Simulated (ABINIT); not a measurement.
The system is TiAu.

```
Au Ti
1.0
     2.98648    0.00000    0.00000
    -1.49324    2.58636    0.00000
     0.00000    0.00000    4.55402
Au Ti
1 1
Direct
  0.33333 0.66667 0.50000
  0.00000 0.00000 0.00000
```

Measurements of this composition are mostly on another form, of space group No. 51.

Base run:

```yaml
Program: ABINIT 10.8.3 (patched build)
Functional: WC
Potentials_or_basis: JTH PAW PBE v2.0
Cutoff: 653 eV
k_mesh: 10 × 10 × 6
Occupations: fermi-dirac, width 0.05 eV
Spin: no spin polarisation
```

Its results: band gap on the k mesh none (metal or under the smearing width); pressure -6.3 GPa.

**Question.** The run is repeated on the same cell with these changes: functional from WC to PBEsol. What comes out?

**Answer.** Band gap on the k mesh none (metal or under the smearing width); pressure -7.0 GPa.

Caveats: the PAW data sets were made with another functional, which shifts forces and pressure a little.

Wall-clock times with 2 atoms in the input: WC single point, 86 s; PBEsol single point, 88 s. They ran on one thread of Arm Neoverse V1. Launch command: `abinit run.abi > log 2>&1`. The times give a sense of scale, and aren't a controlled comparison. The hosts were shared with other jobs, which can slow a run.
